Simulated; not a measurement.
Input and command of a plane-wave DFT calculation:

```yaml
crystal:
  lattice:
    - [3.1408770487, 0.0, 0.0]
    - [0.0, 3.1408770487, 0.0]
    - [0.0, 0.0, 4.42383794]
  atoms:
    - { symbol: Al, position: [0.5, 0.5264358368, 0.4874025407] }
    - { symbol: Ga, position: [0.0, 0.0, 0.0] }
    - { symbol: "N", position: [0.5, 0.0, 0.73826481] }
    - { symbol: "N", position: [0.0, 0.5, 0.26173519] }
basis:
  ecutwfc: 500
kpoints:
  mp_grid: { grid: [8, 8, 6] }
hamiltonian:
  xc: r2scan
scf:
  occupations: { method: cold, width: 0.2 }
output:
  forces: true
  stress: true
  eigenvalues: true
```

```bash
dft run input.yaml --threads 1 --pin off --max-ram 2560MiB --backend cpu --events-out ev --progress --plain --runs-dir out
```

Processor: Intel(R) Xeon(R) Platinum 8375C CPU @ 2.90GHz (Ice Lake), 1 thread, on a host shared with other jobs.

Task: Estimate time, memory and problem size.

Result: About 21 s on 1 thread of Intel(R) Xeon(R) Platinum 8375C CPU @ 2.90GHz (Ice Lake) (shared host), peak memory 0.55 GiB. It solves 17 bands at 130 k points (the mesh reduced by the symmetry that the task leaves, which can be less than the crystal's) with about 1093 plane waves, in 8 SCF iterations.
